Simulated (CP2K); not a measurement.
Runs of CP2K 2026.2 on Sn2Ir. It takes space group Fm-3m (No. 225, cubic). Conventional cell: a = 6.338 Å, b = 6.338 Å, c = 6.338 Å, α = 90.00°, β = 90.00°, γ = 90.00°. Around Ir (site symmetry m-3m) lie 8 Sn at 2.74 Å. Sn (site symmetry -43m) is surrounded by 4 Ir at 2.74 Å. 

| potentials or basis | ADDED_MOS | gap on the mesh (eV) | pressure (GPa) |
| --- | --- | --- | --- |
| POTENTIAL_UZH Ir GTH-PBE-q17, Sn GTH-PBE-q4; DZVP-MOLOPT-PBE-GTH basis | [15] | none | 7.9 |
| POTENTIAL_UZH Ir GTH-PBE-q17, Sn GTH-PBE-q4; TZVP-MOLOPT-PBE-GTH basis | [15] | none | 7.8 |
| GTH_POTENTIALS Ir GTH-PBE-q17, Sn GTH-PBE-q4; SZV-MOLOPT-SR-GTH basis | [5] | none | (a) |
| GTH_POTENTIALS Ir GTH-PBE-q17, Sn GTH-PBE-q4; TZVP-MOLOPT-SR-GTH basis | [15] | none | 7.4 |
| POTENTIAL_UZH Ir GTH-PBE-q17, Sn GTH-PBE-q4; TZV2P-MOLOPT-PBE-GTH basis | [15] | none | 7.8 |
| POTENTIAL_UZH Ir GTH-PBE-q17, Sn GTH-PBE-q4; ccGRB-D basis | [15] | none | (b) |
| GTH_POTENTIALS Ir GTH-PBE-q17, Sn GTH-PBE-q4; DZVP-MOLOPT-SR-GTH basis | [15] | none | 8.6 |

Alike in all rows: task single point; level PBE; no spin polarisation; cell as given; k mesh 7 × 7 × 7; smearing fermi-dirac 0.05 eV.

Task: Fill in the values left out.

Result: (a) 13.0; (b) 9.0.

Caveats: the basis of atomic orbitals isn't converged, which shifts pressures, moduli and gaps; a minimal basis gives rough bond lengths, pressures and levels (some runs).

A k mesh can miss the band edges, and the runs leave out spin-orbit coupling on Ir, Sn.

A gap of «none» marks a metal or a gap under the smearing width.

Cost: 7 timed runs behind this (PBE single point; inputs of 3 atoms) needed 21 to 64 s of wall time each (median 53 s), on one thread of Arm Neoverse V2. Launch command: `OMP_NUM_THREADS=1 cp2k.psmp -i sn2ir_scf.inp -o sn2ir_scf.out`. The hosts were shared with other jobs.
